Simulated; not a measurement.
Runs of the program on ScPt. Symmetry: Pm-3m, No. 221, cubic system. Conventional cell: a = 3.270 Å, b = 3.270 Å, c = 3.270 Å, α = 90.00°, β = 90.00°, γ = 90.00°. Pt (site symmetry m-3m) has 8 Sc at 2.83 Å as nearest neighbours. Sc (site symmetry m-3m) is surrounded by 8 Pt at 2.83 Å.

```csv
level,gap on the mesh (eV),pressure (GPa),relaxed volume (Å³/atom)
PBE+D3(BJ)-ATM,none,0.0,17.46
PBE+D3(BJ),none,0.0,(a)
PBE,none,0.0,18.01
PBE+D4,none,0.0,17.44
```

Alike in all rows: task relaxation of cell and atoms; potentials or basis built-in PAW; no spin polarisation; cell relaxed; k mesh 8 × 8 × 8; cutoff (eV) 420; smearing fermi-dirac 0.05 eV.

Problem. Estimate the missing entries.

Solution. (a) 17.31.

Caveats: the plane-wave basis is chosen anew once the cell has moved, so the energies of steps on either side of that aren't comparable; pairwise dispersion overbinds metals, which lowers pressure and volume (some runs).

A k mesh can miss the band edges, and the runs leave out spin-orbit coupling on Pt.

A gap of «none» marks a metal or a gap under the smearing width.

Timing: 4 timed runs behind this (inputs of 2 atoms) took 3.4 to 4 s of wall time each, on 2 threads of Arm Neoverse V2. For example: PBE+D3(BJ) cell relaxation, 3.4 s; PBE+D4 cell relaxation, 3.5 s; PBE cell relaxation, 4 s. This isn't a like-for-like benchmark. The hosts were shared, and the program was a development build.
